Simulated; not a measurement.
K₂PdC₂ (P-3m1) from a database of computed structures, relaxed with r2SCAN, was run in a plane-wave code under altered settings. All numbers are computed, without spin polarisation but where a row says otherwise.

```
K Pd C
1.0
     5.10989    0.00000    0.00000
    -2.55495    4.42530    0.00000
     0.00000    0.00000    5.26720
K Pd C
2 1 2
Direct
  0.66667 0.33333 0.71782
  0.33333 0.66667 0.28218
  0.00000 0.00000 0.00000
  0.00000 0.00000 0.61970
  0.00000 0.00000 0.38030
```

The base run's other keys:
```yaml
kpoints:
  mp_grid: { grid: [6, 6, 2] }
hamiltonian:
  xc: hse06
scf:
  occupations: { method: fixed }
  n_extra_bands: 5
```

It takes 15 iterations with 2351 plane waves at 420 eV and 14 k points, and leaves a mean stress of +0.80 GPa. The gap over this mesh is 2.292 eV. It ran on 4 threads of Arm Neoverse N1, on a shared host.

Outcomes, with energy and stress as changes against the base:
```
                              setting    outcome  ΔF (meV/atom)  Δ mean stress (GPa)  gap on the mesh (eV)  iterations  wall time
PBE hybrid, exx coeff 0.5, unscreened  converged              –                 -0.8                 4.601          22       57 s
        scf.occupations: gaussian 0.5  converged            0.0                  0.0                 2.292          20       49 s
```
A dash marks a value that wasn't obtained or can't be compared. Stress is positive in compression. The base took 47 s. The base's mesh is coarse for a hybrid, so its own values aren't converged.

- PBE hybrid, exx coeff 0.5, unscreened. That is 50 % exact exchange, at all ranges, against HSE06's 25 % screened at 0.208 1/Å. The mean stress moves by -0.8 GPa and the gap on the mesh by +2.309 eV (to 4.601). Totals of different functionals aren't comparable.

Within 1 meV an atom, 0.1 GPa and 0.005 eV of the base stay: scf.occupations: gaussian 0.5.

The runs are scalar-relativistic, without spin-orbit coupling.

The stress of a hybrid is loosely converged in these runs.

The meshes of the hybrids are coarse, so their gaps aren't converged to the digits shown.
